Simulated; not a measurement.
## Run, AsI₃

input.yaml

```yaml
crystal:
  lattice:
    - [8.2521975, 0.0, 0.0]
    - [5.11623272, 6.47478653, 0.0]
    - [5.11646225, 2.47807433, 5.98162068]
  atoms:
    - { symbol: As, position: [0.1985, 0.1985, 0.1985] }
    - { symbol: As, position: [0.8015, 0.8015, 0.8015] }
    - { symbol: I, position: [0.4307, 0.067, 0.7489] }
    - { symbol: I, position: [0.7489, 0.4307, 0.067] }
    - { symbol: I, position: [0.067, 0.7489, 0.4307] }
    - { symbol: I, position: [0.5693, 0.933, 0.2511] }
    - { symbol: I, position: [0.2511, 0.5693, 0.933] }
    - { symbol: I, position: [0.933, 0.2511, 0.5693] }
  symmetry: { tolerance: 0.0003 }
kpoints:
  mp_grid: { grid: [5, 5, 5], shift: [0, 0, 0] }
  band_path:
    path:
      - [0.0, 0.0, 0.0]
      - [0.5, 0.5, 0.5]
      - [0.49997974, 0.77678692, 0.22321173]
      - [0.22318663, 0.49999783, -0.22321467]
      - [-2.027e-05, 0.5000033, 3.25e-06]
      - [0.0, 0.0, 0.0]
      - [-2.647e-05, 0.36160537, -0.36160714]
      - [0.36158319, 0.63839238, -1.47e-06]
      - [0.49998367, 0.49999553, -4.52e-06]
      - [0.0, 0.0, 0.0]
    npoints: 6
magnetization:
  spin_polarized: false
scf:
  occupations: { method: fermi_dirac }
  lower_state_search: "off"
  max_iter: 200
hamiltonian:
  pseudopotentials: { kind: paw }
  xc: r2scan
basis:
  ecutwfc: 500
  fft_grid_basis: typed
output:
  forces: true
  stress: true
  eigenvalues: true
  bader: true
  populations: true
  elf: true
  write_potential: true
  volumetric_format: npy
  dos:
    e_range: [-12, 8]
    de: 0.05
    projected: { site_lists: { As: [As], I: [I] } }
checkpoint:
  read: saved_state
```

The run starts from an earlier solution of this cell. 

Parts of the output:

```
Warning: crystal.lattice misses the space group found at crystal.symmetry.tolerance 3.0e-4 in a digit that the deck types, which is why this is a warning: making the lattice exact moves one of its numbers by a whole unit of that number's last typed decimal, or more. The operation that it misses by the most changes a squared length by the fraction 8.58e-5.
Pseudopotentials: kind: paw
Pseudopotential: As, paw, valence charge 15, recommended cutoff 500 eV (meta_gga), As.paw
Pseudopotential: I, paw, valence charge 17, recommended cutoff 500 eV (meta_gga), I.paw
Functional definition: r2SCAN
  exchange = r2scan_x(k0 = k0, k1 = k1, a1 = a1)
  correlation = r2scan_c
Crystal: 8 atoms, lattice volume = 319.605 Å³
Basis set: ecut = 500 eV, 8025 PW (Γ), exchange–correlation on 256×256×256 points (64 copies of the dense FFT grid, shifted against one another)
Bands: 80, of which v1, the nominal top of the filled ones, is band 66 counted from 1 (65 counted from 0)
Symmetry: 6 space group operations
Space group: R-3 (ITA 148), of the structure as read, at distance tolerance 2.1e-3 Å
k-points: 23 of 125
Initial density: read from a saved state, or passed on in memory by an earlier SCF of this step, an earlier step, the calling program or the single point that the run made first
Functional: x = r2scan, c = r2scan; τ floored in thin density (d = 2e-4 eV/Å³)
Free energy (F): -54898.8046 eV
Harris-Foulkes:  -54898.8046 eV  (|F-HF|=1.04e-8)
Internal energy: -54898.8046 eV  (E = F + TS)
E sigma→0 (E₀):  -54898.8046 eV
Entropy (-TS):    0.0000 eV (-0.001 meV/atom)
Fermi energy:    5.5766 eV
--- Forces (eV/Å), atoms counted from 1 ---
  atom   1  As    -0.7440    -0.3604    -0.2408
  atom   2  As     0.7440     0.3604     0.2408
  atom   3  I     -0.4892     0.2992    -0.0937
  atom   4  I     -0.2814    -0.4012     0.3123
  atom   5  I     -0.0686    -0.3045    -0.4901
  atom   6  I      0.4892    -0.2992     0.0937
  atom   7  I      0.2814     0.4012    -0.3123
  atom   8  I      0.0686     0.3045     0.4901
--- Stress (GPa, compression-positive) ---
        1.8912      -0.2140      -0.1430
       -0.2140       2.2294      -0.0693
       -0.1430      -0.0693       2.2868
  P = ⅓ Tr σ = 2.1358 GPa (21.358 kbar)
```

Origin: a database entry at a rescaled volume.

The run behind this (8 atoms in its input) took 3.2 min of wall time on one thread (processor not recorded). The program was a development build.
